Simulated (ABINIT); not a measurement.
Runs of ABINIT 10.8.3 (patched build) on TiCo3. It takes space group Pm-3m (No. 221, cubic). Conventional cell: a = 3.571 Å, b = 3.571 Å, c = 3.571 Å, α = 90.00°, β = 90.00°, γ = 90.00°. Co (site symmetry 4/mmm) has 8 Co at 2.53 Å and 4 Ti at 2.53 Å as nearest neighbours. Ti (site symmetry m-3m) is surrounded by 12 Co at 2.53 Å. 

```csv
potentials or basis,k mesh,cutoff (eV),fine-grid cutoff,gap on the mesh (eV),pressure (GPa),moment (μB)
JTH PAW PBE v2.0,8 × 8 × 8,707,1306.15 eV,none,5.9,(a)
SPMS NC PBE v1.0,5 × 5 × 5,816,-,none,5.1,(b)
PseudoDojo NC SR PBE v0.4.1 standard,5 × 5 × 5,1306,-,none,5.7,2.41
SG15 NC PBE v1.2,5 × 5 × 5,816,-,none,6.3,2.42
PseudoDojo NC SR PBE v0.4 stringent,5 × 5 × 5,1415,-,none,5.3,2.35
PseudoDojo NC SR PBE v0.5 standard,5 × 5 × 5,1306,-,none,5.7,2.41
PseudoDojo NC SR PBE v0.5 stringent,5 × 5 × 5,1415,-,none,5.3,2.35
```

Alike in all rows: task single point; level PBE; spin collinear, ferromagnetic start; cell as given; smearing fermi-dirac 0.05 eV.

Problem. Fill in the values left out.

Solution. (a) 2.55; (b) 2.34.

Caveats: small starting moments can end in a higher magnetic state in this program (some runs); the moment fell far below its start of 5 μB, so a state of higher moment may lie lower in energy (some runs).

A gap of «none» marks a metal or a gap under the smearing width.

Run times: 7 timed runs behind this (PBE single point; inputs of 4 atoms) took 1.8 to 5.2 min of wall time each (median 4.3 min), on one thread of Arm Neoverse V1 or Intel Xeon 6975P-C (Granite Rapids). Launch command: `abinit run.abi > log 2>&1`. The hosts were shared with other jobs, which can slow a run.
